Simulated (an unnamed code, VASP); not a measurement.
## One calculation of SnS2, two programs

```xyz
6
Lattice="3.6686 0.0000 0.0000 -1.8343 3.1771 0.0000 0.0000 0.0000 11.6523" Properties=species:S:1:pos:R:3 pbc="T T T"
Sn    0.0000    2.1181    7.2837
Sn    1.8343    1.0590    1.4575
S     1.8343    1.0590    8.7611
S     0.0000    2.1181    2.9350
S     0.0000    0.0000   -0.0228
S     0.0000    0.0000    5.8034
```

Measurements of this composition are mostly on another form, of space group No. 164.

Alike in both runs: functional PBE; dispersion D3(BJ); k mesh 9 × 9 × 4; occupations gaussian, width 0.02 eV; no spin polarisation.

The unnamed code relaxed the structure, and its values are those at the end. VASP's run is a single point on that final structure, the one shown.

|  | VASP | unnamed code |
| --- | --- | --- |
| version | VASP 6.6.1 | unnamed code |
| potentials or method | VASP PAW PBE potentials, release 64 (Sn_d, S) | scalar-relativistic, plane waves, PAW |
| plane-wave cutoff (eV) | 520 | 420 |
| valence electrons in the cell | 52 | 52 |

```tsv
	VASP	unnamed code	unnamed code less VASP
gap on the k mesh at the Fermi level (eV)	1.16	1.14	-0.012
least direct gap on the mesh (eV)	1.48	1.49	+0.002
pressure (GPa)	-0.1	0.0	+0.11
rms of the force components (eV/Å)	0.003	0.000	-0.0030
```

With one functional, cell and mesh, what is left measures potentials, basis and numerics.

Caveats: spin-orbit coupling is left out, which moves the levels of the heavy elements; an odd mesh through Γ misses points on the zone boundary, where band edges often lie.
